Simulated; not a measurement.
GeSe₂O₆: field gradients at two levels of theory

Cell: a Materials Project structure (computed, not necessarily an observed phase), atoms as given.

Space group Pa-3 (No. 205); a = 7.7981 Å.

```csv
site,Wyckoff,site symmetry,x,y,z
Ge,4b,.-3.,0.5000,0.5000,0.5000
Se,8c,.3.,0.8301,0.6699,0.3301
O,24d,1,0.7389,0.5285,0.4725
```

One atom of each set is listed.

First run. All values are calculated (DFT, PBE, plane waves and PAW, scalar-relativistic, 420 eV cutoff, Γ-centred 3×3×3 k-points, Fermi–Dirac smearing 0.02 eV), not measured.

```
site  V_zz (10²¹ V/m²)     η
  Ge              0.43  0.00
  Se             -32.0  0.00
   O             14.33  0.49
```

Second run. The same atoms and settings, except that the functional is r2SCAN and the cutoff is 500 eV.

Q: Given the first result, estimate the second.

A: 

```tsv
site	V_zz	η	change of V_zz
Ge	0.48	0.00	+0.05
Se	-33.8	0.00	-1.77
O	14.95	0.48	+0.62
```

The largest change of V_zz is on Se, from -32.0 to -33.8. In per cent, |V_zz| changes by +6 on Se, +4 on O (all sites that start above 0.5).

For the first run: At this cell the PBE pressure is 6 GPa, so with PBE the cell would grow if it were relaxed. The entry's cell may itself be off. The largest force is 0.6 eV/Å, so the atoms aren't at the calculated equilibrium and relaxing them would move these values.

Time and hardware: of two timed runs behind this (inputs of 36 atoms), the shorter needed 52 s of wall time and the longer 97 s, on one thread of Arm Neoverse V1. Launch command: `dft run input.yaml --threads 1 --pin off --max-ram 2560MiB --backend cpu --events-out ev --progress --plain --runs-dir out`. The hosts were shared, and the program was a development build.
